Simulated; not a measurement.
Crystal: HfTe2.

```
Hf Te
1.0
     3.99240    0.00000    0.00000
    -1.99620    3.45752    0.00000
     0.00000    0.00000    7.03236
Hf Te
1 2
Direct
  0.00000 0.00000 0.00000
  0.66667 0.33333 0.75270
  0.33333 0.66667 0.24730
```

The cell is a database's computed one.

Base run:

```yaml
Program: an electronic-structure code
Functional: PBEsol
Potentials_or_basis: all-electron LAPW, scalar-relativistic
Cutoff: 226 eV (chosen from the basis error)
Basis_error_allowed: 0.002 eV/atom
k_mesh: 8 × 8 × 4
Occupations: fermi-dirac, width 0.05 eV
Spin: no spin polarisation
```

Its results: pressure -2.0 GPa; largest force 0.008 eV/Å.

Q: The run is repeated on the same cell with these changes: potentials or basis from all-electron LAPW, scalar-relativistic to all-electron LAPW, non-relativistic. What comes out?

A: Pressure -0.5 GPa; largest force 0.366 eV/Å.

Caveats: this functional lacks dispersion, which binds the layers, so the pressure and a relaxed spacing across them are unreliable; relativity is left out, which matters for the heavier elements (some runs).

Of two timed runs behind this (PBEsol band structure; inputs of 3 atoms), the shorter needed 47 s of wall time and the longer 49 s, on 2 threads of Intel Xeon at 2.5 GHz (Skylake/Cascade Lake). The hosts were shared with other jobs. The program was a development build.
